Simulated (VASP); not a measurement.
The numbers below are computed, except where a source is named.
# Does it matter? Density mixing in DFT+U run

In 11 series on 8 materials only this choice changed; each option is compared with the first row's run of the same material. Wanted: pressure within 0.5 GPa; gap within 0.02 eV; site moments within 0.02 μB; forces within 0.01 eV/Å; in other series: energy within 2 meV/atom; gap within 0.02 eV; site moments within 0.02 μB; forces within 0.01 eV/Å.

| Density mixing | Runs | Within half of the tolerance | Further off | No result | Median time against the first row |
|---|---|---|---|---|---|
| linear for magnets | 11 | 11 | 0 | 0 | 1 |
| default | 11 | 11 | 0 | 0 | 0.91 |
| AMIX 0.2, AMIX_MAG 0.8 | 11 | 11 | 0 | 0 | 0.97 |

Times are compared on one kind of processor with the same number of cores, for runs of at least five seconds.

Among the options that agree in at least nine runs of ten, no other saves much time. All of them give the same answer within the tolerance, so only the time decides.

Materials: CoO, CrO₂, EuS, MnF₂, MnO, MnSe, NiI₂, SrVO₃.

Time and hardware: 11 timed runs behind this (inputs of 4 to 10 atoms) needed 4.1 min to 2.5 h of wall time each (median 21 min), on 4 MPI ranks of various AMD EPYC and Intel Xeon processors. Launch command: `mpirun -np 4 vasp_std > vasp.out`. The hosts were shared with other jobs.
